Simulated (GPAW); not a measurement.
Runs of GPAW 26.7.0 on FeCu. Symmetry: Cmmm, No. 65, orthorhombic system. The conventional cell has a = 2.877 Å, b = 3.976 Å, c = 4.138 Å, α = 90.00°, β = 90.00°, γ = 90.00°. Cu (site symmetry mmm) is surrounded by 4 Cu at 2.45 Å and 4 Fe at 2.52 Å. Around Fe (site symmetry mmm) lie 4 Fe at 2.45 Å and 4 Cu at 2.52 Å. The cell comes from a database or a generator and needn't be the stable form of this composition.

```tsv
level	potentials or basis	eigensolver	pressure (GPa)	moment (μB)
revPBE	the program's PAW data sets (release 1.2.1) made for this functional, pw	-	(a)	2.60
RPBE	the program's PAW data sets (release 1.2.1) made for this functional, pw	-	8.6	2.60
PBE	GPAW PAW data sets (gpaw-data 1.2.1), pw	-	3.0	(b)
LDA	the program's PAW data sets (release 1.2.1) made for this functional, pw	-	-13.3	2.53
PBEsol	PAW data sets generated in the run's folder for this functional, pw	-	-5.1	2.60
BLYP	PAW data sets generated in the run's folder for this functional, pw	davidson	9.1	2.53
```

Alike in all rows: task band structure; spin collinear, ferromagnetic start; cell as given; k mesh 8 × 8 × 5; cutoff (eV) 600; smearing fermi-dirac 0.05 eV.

**Question.** Fill in the values left out.

**Answer.** (a) 7.1; (b) 2.59.

Caveats: with these Cu and Au data sets, volumes or pressures lay over 1.5 % or 2 GPa off other programs in two to four cells of ten.

Wall times with 2 atoms in the input: revPBE band structure, 1.7 min; RPBE band structure, 1.7 min; PBE band structure, 1.7 min; LDA band structure, 1.7 min; PBEsol band structure, 1.8 min; BLYP band structure, 1.8 min. They ran on one thread of Arm Neoverse V1. This isn't a like-for-like benchmark. The hosts were shared with other jobs, which can slow a run.
